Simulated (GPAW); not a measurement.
# SnTe (Fm-3m) in GPAW: settings compared, part 2 of 2

GPAW 26.7.0.

### Step 4. Equation of state, BP86

Contents of run.py:

```python
from ase.eos import EquationOfState
from ase.io import Trajectory, read
from ase.units import GPa
from gpaw import GPAW, PW, setup_paths

setup_paths.insert(0, '.')

atoms = read('SnTe.cif')

traj = Trajectory('eos.traj', 'w')
volumes, energies = [], []
for x in [0.94, 0.96, 0.98, 1.0, 1.02, 1.04, 1.06]:
    a = atoms.copy()
    a.set_cell(atoms.cell * x**(1 / 3), scale_atoms=True)
    calc = GPAW(mode=PW(600),
                xc='GGA_X_B88+GGA_C_P86',
                kpts={'size': (6, 6, 6), 'gamma': True},
                occupations={'name': 'fermi-dirac', 'width': 0.05},
                nbands=19,
                convergence={'density': 1e-05, 'energy': 1e-05},
                maxiter=150,
                txt=f'eos-{x:.2f}.txt')
    a.calc = calc
    energies.append(a.get_potential_energy(force_consistent=True))
    volumes.append(a.get_volume())
    p = -a.get_stress()[:3].mean() / GPa
    calc.write(f'eos-{x:.2f}.gpw')
    traj.write(a)
    print(f'{x:.2f} {volumes[-1]:10.4f} A^3 {energies[-1]:14.6f} eV {p:9.3f} GPa', flush=True)

v0, e0, B = EquationOfState(volumes, energies, eos='birchmurnaghan').fit()
print(f'V0 = {v0:.4f} A^3, E0 = {e0:.6f} eV, B0 = {B / GPa:.2f} GPa')
```

Contents of SnTe.cif:

```cif
data_SnTe
_cell_length_a 4.45597480
_cell_length_b 4.45597480
_cell_length_c 4.45597480
_cell_angle_alpha 60.00000000
_cell_angle_beta 60.00000000
_cell_angle_gamma 60.00000000
_space_group_name_H-M_alt 'P1'
_space_group_name_Hall 'P 1'
_space_group_IT_number 1
loop_
_space_group_symop_operation_xyz
'x,y,z'
loop_
_atom_site_label
_atom_site_type_symbol
_atom_site_symmetry_multiplicity
_atom_site_Wyckoff_symbol
_atom_site_fract_x
_atom_site_fract_y
_atom_site_fract_z
_atom_site_occupancy
Te1 Te 1 a 0.5000000000 0.5000000000 0.5000000000 1
Sn1 Sn 1 a 0.0000000000 0.0000000000 0.0000000000 1
```

Potentials or basis: PAW data sets generated in the run's folder for this functional, pw.

The run is started by

```
$ gpaw-setup -f GGA_X_B88+GGA_C_P86 Sn Te
$ OMP_NUM_THREADS=1 python run.py
```

Standard output:

```text
__  _  _
 | _ |_)|_||  |
 |__||  | ||/\| - 26.7.0

Input parameters:
  mode=PW(ecut=600.0),
  convergence={'density': 1e-05, 'energy': 1e-05},
  kpts=MonkhorstPack(size=(6, 6, 6), gamma=True),
  maxiter=150,
  nbands=19,
  occupations=Occupations(name='fermi-dirac', width=0.05),
  xc=XC(name='GGA_X_B88+GGA_C_P86')

Diagonalizing LCAO Hamiltonian
Converting LCAO to pw mode

                    Te

       Sn

Atoms  # Å, Bohr magnetons
|   | symbol |        x |        y |        z |    initial magnetic moments |
|---|--------|----------|----------|----------|-----------------------------|
| 0 |     Te | 4.395752 | 2.537888 | 1.794558 | ( 0.0000,  0.0000,  0.0000) |
| 1 |     Sn | 0.000000 | 0.000000 | 0.000000 | ( 0.0000,  0.0000,  0.0000) |

Unit cell  # Å
| periodic |        x |        y |        z |  lengths |    angles |
|----------|----------|----------|----------|----------|-----------|
|      yes | 4.395752 | 0.000000 | 0.000000 | 4.395752 | 60.000000 |
|      yes | 2.197876 | 3.806833 | 0.000000 | 4.395752 | 60.000000 |
|      yes | 2.197876 | 1.268944 | 3.589116 | 4.395752 | 60.000000 |

Number of symmetries: 48
Symmetry operations  # r_c * U_cc + t_c -> r_c
|    | kind |            matrix            |
|----|------|------------------------------|
|  0 |  σ   |  1, 0, 0,  1, 0,-1,  1,-1, 0 |
|  1 |  C2  |  1, 0, 0,  1,-1, 0,  1, 0,-1 |
|  2 |  E   |  1, 0, 0,  0, 1, 0,  0, 0, 1 |
|  3 |  σ   |  1, 0, 0,  0, 0, 1,  0, 1, 0 |
|  4 |  C4  |  1, 0,-1,  1, 0, 0,  1,-1, 0 |
|  5 |  S6  |  1, 0,-1,  1,-1, 0,  1, 0, 0 |
|  6 |  σ   |  1, 0,-1,  0, 1,-1,  0, 0,-1 |
|  7 |  C3  |  1, 0,-1,  0, 0,-1,  0, 1,-1 |
|  8 |  S6  |  1,-1, 0,  1, 0, 0,  1, 0,-1 |
|  9 |  C4  |  1,-1, 0,  1, 0,-1,  1, 0, 0 |
| 10 |  C3  |  1,-1, 0,  0,-1, 1,  0,-1, 0 |
| 11 |  σ   |  1,-1, 0,  0,-1, 0,  0,-1, 1 |
| 12 |  σ   |  0, 1, 0,  1, 0, 0,  0, 0, 1 |
| 13 |  C4  |  0, 1, 0,  0, 1,-1, -1, 1, 0 |
| 14 |  C3  |  0, 1, 0,  0, 0, 1,  1, 0, 0 |
| 15 |  S6  |  0, 1, 0, -1, 1, 0,  0, 1,-1 |
| 16 |  C2  |  0, 1,-1,  1, 0,-1,  0, 0,-1 |
| 17 |  σ   |  0, 1,-1,  0, 1, 0, -1, 1, 0 |
| 18 |  S4  |  0, 1,-1,  0, 0,-1,  1, 0,-1 |
| 19 |  C4  |  0, 1,-1, -1, 1, 0,  0, 1, 0 |
| 20 |  C3  |  0, 0, 1,  1, 0, 0,  0, 1, 0 |
| 21 |  σ   |  0, 0, 1,  0, 1, 0,  1, 0, 0 |
| 22 |  S6  |  0, 0, 1,  0,-1, 1, -1, 0, 1 |
| 23 |  C4  |  0, 0, 1, -1, 0, 1,  0,-1, 1 |
| 24 |  S4  |  0, 0,-1,  1, 0,-1,  0, 1,-1 |
| 25 |  C3  |  0, 0,-1,  0, 1,-1,  1, 0,-1 |
| 26 |  C2  |  0, 0,-1,  0,-1, 0, -1, 0, 0 |
| 27 |  S6  |  0, 0,-1, -1, 0, 0,  0,-1, 0 |
| 28 |  S4  |  0,-1, 1,  1,-1, 0,  0,-1, 0 |
| 29 |  C4  |  0,-1, 1,  0, 0, 1, -1, 0, 1 |
| 30 |  C2  |  0,-1, 1,  0,-1, 0,  1,-1, 0 |
| 31 |  σ   |  0,-1, 1, -1, 0, 1,  0, 0, 1 |
| 32 |  C3  |  0,-1, 0,  1,-1, 0,  0,-1, 1 |
| 33 |  S6  |  0,-1, 0,  0, 0,-1, -1, 0, 0 |
| 34 |  S4  |  0,-1, 0,  0,-1, 1,  1,-1, 0 |
| 35 |  C2  |  0,-1, 0, -1, 0, 0,  0, 0,-1 |
| 36 |  C2  | -1, 1, 0,  0, 1, 0,  0, 1,-1 |
| 37 |  S6  | -1, 1, 0,  0, 1,-1,  0, 1, 0 |
| 38 |  S4  | -1, 1, 0, -1, 0, 1, -1, 0, 0 |
| 39 |  C3  | -1, 1, 0, -1, 0, 0, -1, 0, 1 |
| 40 |  S6  | -1, 0, 1,  0, 0, 1,  0,-1, 1 |
| 41 |  C2  | -1, 0, 1,  0,-1, 1,  0, 0, 1 |
| 42 |  C3  | -1, 0, 1, -1, 1, 0, -1, 0, 0 |
| 43 |  S4  | -1, 0, 1, -1, 0, 0, -1, 1, 0 |
| 44 |  C2  | -1, 0, 0,  0, 0,-1,  0,-1, 0 |
| 45 |  i   | -1, 0, 0,  0,-1, 0,  0, 0,-1 |
| 46 |  σ   | -1, 0, 0, -1, 1, 0, -1, 0, 1 |
| 47 |  C2  | -1, 0, 0, -1, 0, 1, -1, 1, 0 |

BZ-sampling:
  Number of BZ points: 216
  Number of IBZ points: 16

  Monkhorst-Pack size: [6, 6, 6]
  Monkhorst-Pack shift: [0.08333333333333333, 0.08333333333333333, 0.08333333333333333]

K-points  # in reciprocal-cell coordinates
|     |                                coordinates |     weight |
|-----|--------------------------------------------|------------|
|   0 | (  0.00000000,   0.00000000,   0.00000000) | 0.00462963 |
|   1 | (  0.16666667,   0.16666667,   0.00000000) | 0.02777778 |
|   2 | (  0.16666667,   0.16666667,   0.16666667) | 0.03703704 |
|   3 | (  0.33333333,   0.16666667,   0.16666667) | 0.05555556 |
|   4 | (  0.33333333,   0.33333333,  -0.33333333) | 0.05555556 |
|   5 | (  0.33333333,   0.33333333,   0.00000000) | 0.02777778 |
|   6 | (  0.33333333,   0.33333333,   0.16666667) | 0.11111111 |
|   7 | (  0.33333333,   0.33333333,   0.33333333) | 0.03703704 |
|   8 | (  0.50000000,   0.33333333,  -0.33333333) | 0.11111111 |
|   9 | (  0.50000000,   0.33333333,  -0.16666667) | 0.05555556 |
| ... |                                            |            |
|  15 | (  0.50000000,   0.50000000,   0.50000000) | 0.01851852 |

Plane wave coefficients: 2044
Cutoff: 600.0 eV

Spin-components: 1 (collinear spins)
Bands:           19
Projectors:      11
Spin-degeneracy: 2
Datatype:        complex128

Parallelization:
  kpt:    1
  domain: 1
  band:   1

Density:
  Valence electrons: 20.0
  Components: 1
  Grid points: [25 25 25]
  Charge: 0.0  # |e|

Potential:
  Grid points: [25 25 25]

species:
  Te:
    name:    Tellurium
    Z:       52.0
    valence: 6
    core:    46
    charge:  0.0  # [|e|]
    compensation charges:
      type: gauss
      rc: 0.36  # [Å]
      lmax: 2
    cutoffs:
      filter: 2.09  # [Å]
      core: 3.17  # [Å]
    projectors
    | kind |    occ | energy [eV] | rcut [Å] |
    |------|--------|-------------|----------|
    |   5s |  2.000 |     -15.234 |    1.180 |
    |   5p |  4.000 |      -6.076 |    1.196 |
    |    s |        |      11.978 |    1.180 |
    |    p |        |      21.136 |    1.196 |
    |    d |        |       0.000 |    1.238 |

    Using partial waves for Te as LCAO basis

  Sn:
    name:    Tin
    Z:       50.0
    valence: 14
    core:    36
    charge:  0.0  # [|e|]
    compensation charges:
      type: gauss
      rc: 0.38  # [Å]
      lmax: 2
    cutoffs:
      filter: 2.23  # [Å]
      core: 2.35  # [Å]
    projectors
    | kind |    occ | energy [eV] | rcut [Å] |
    |------|--------|-------------|----------|
    |   5s |  2.000 |     -10.701 |    1.201 |
    |   5p |  2.000 |      -3.839 |    1.270 |
    |   4d | 10.000 |     -25.924 |    1.185 |
    |    s |        |      16.510 |    1.201 |
    |    p |        |      23.372 |    1.270 |
    |    d |        |       1.288 |    1.185 |

    Using partial waves for Sn as LCAO basis

Reference energy: -352864.271946  # eV

eigensolver:
  PPCG
  Converge bands: occupied
  niter=2

density mixing:
  MSR1-Mixer
  Pratt-step length: 0.05
  Maximum mixing coefficient: 0.75
  Old densities: 10
  SVD Regularization: 0.005
  Good broyden scale: 1.0
  Trust region scale: 1.0
  Backstep threshold: 4.0
  History deletion threshold: 6.0
  Fourier metric: weight=20.0, sigma=0.015

occupation numbers:
  Fermi-Dirac:
    width: 0.0500  # eV

poisson solver:
  ecut: 4800.0  # eV

xc functional:
  name: GGA_X_B88+GGA_C_P86 with 2 nearest neighbor stencil

convergence criteria:
- Maximum integral of absolute [dens]ity change: 1e-05 electrons / valence electron
- Maximum [total energy] change in last 3 cyles: 1e-05 eV / valence electron
- Maximum integral of absolute [eigenst]ate change: 4e-08 eV^2 / valence electron
maximum number of iterations: 150

SCF iterations
|iter     | |      energy | eigst |  dens |
|---------|-|-------------|-------|-------|
|iter:   1| |   -7.494199 | -0.10 |       |
|iter:   2| |   -7.488774 | -2.32 | -1.48 |
|iter:   3| |   -7.460014 | -2.72 | -1.51 |
|iter:   4| |   -7.461163 | -3.92 | -2.10 |
|iter:   5| |   -7.461348 | -4.76 | -2.62 |
|iter:   6| |   -7.461349c| -6.15 | -3.33 |
|iter:   7| |   -7.461351c| -7.19 | -4.05 |
|iter:   8| |   -7.461351c| -7.71c| -4.86 |
|iter:   9| |   -7.461351c| -8.31c| -5.97c|

Converged in 9 steps
Energy contributions relative to reference atoms: (reference = -352864.271946)

Energy contributions:
  Kinetic:          19.889217
  Coulomb:         -19.168053
  Zero:              0.164966
  External:          0.000000
  Xc:               -8.346502
  Entropy:          -0.001958
  Spinorbit:         0.000000
  ----------------------------
  Free energy:      -7.462330
  Extrapolated:     -7.461351

dipole moment: (-29.905945, -17.266205, -12.209051)  # |e|*Ang

Fermi level: 6.959
Eigenvalues  # (at kpt = [0.000, 0.000, 0.000])
| band index |      eig [eV] | occ [0-2] |
|------------|---------------|-----------|
|          0 |       -15.057 |     2.000 |
|        ... |               |           |
|          2 |       -15.044 |     2.000 |
|          3 |       -15.044 |     2.000 |
|          4 |       -15.044 |     2.000 |
|          5 |        -6.245 |     2.000 |
|          6 |         2.279 |     2.000 |
|          7 |         4.598 |     2.000 |
[... 9 lines left out ...]
|         17 |        13.900 |     0.000 |
|         18 |        13.900 |     0.000 |

Gap: 0.169 eV
Transition (v -> c):
  (s=0, k=15, n=9, [0.50, 0.50, 0.50]) -> (s=0, k=15, n=10, [0.50, 0.50, 0.50])
No difference between direct/indirect transitions

Stress tensor  # eV/Ang^3
|         x |         y |         z |
|-----------|-----------|-----------|
| -0.030436 |  0.000000 |  0.000000 |
|  0.000000 | -0.030436 |  0.000000 |
|  0.000000 |  0.000000 | -0.030436 |

# Writing to eos-0.96.gpw (mode='')
```

What came out:

```yaml
Equilibrium_volume: "33.18 Å³/atom (rough: see the caveat)"
Bulk_modulus: 39 GPa (rough)
```

Energy against volume, from the lowest point:
| volume (Å³/atom) | energy (meV/atom) |
| --- | --- |
| 29.404 | 65.56 |
| 30.030 | 43.90 |
| 30.656 | 27.11 |
| 31.281 | 14.78 |
| 31.907 | 6.42 |
| 32.532 | 1.60 |
| 33.158 | 0.00 |

Caveat: the minimum lies near or beyond the end of the volumes run. Spin-orbit coupling is left out, which matters for the levels of Te.

### Step 5. Against experiment

Step 2. Measured gap of SnTe: 0.18 eV (direct; 300 K; a printed reference work, textbook). This calculation gives 0.04 eV (-0.14 eV). Spin-orbit coupling on Sn, Te is left out. The value is that of PBE in an atomic basis (GPAW PAW data sets (gpaw-data 1.2.1), lcao:dzp), whose error adds to the functional's,, without temperature or zero-point motion. Semilocal functionals fall short of measured gaps as a rule.
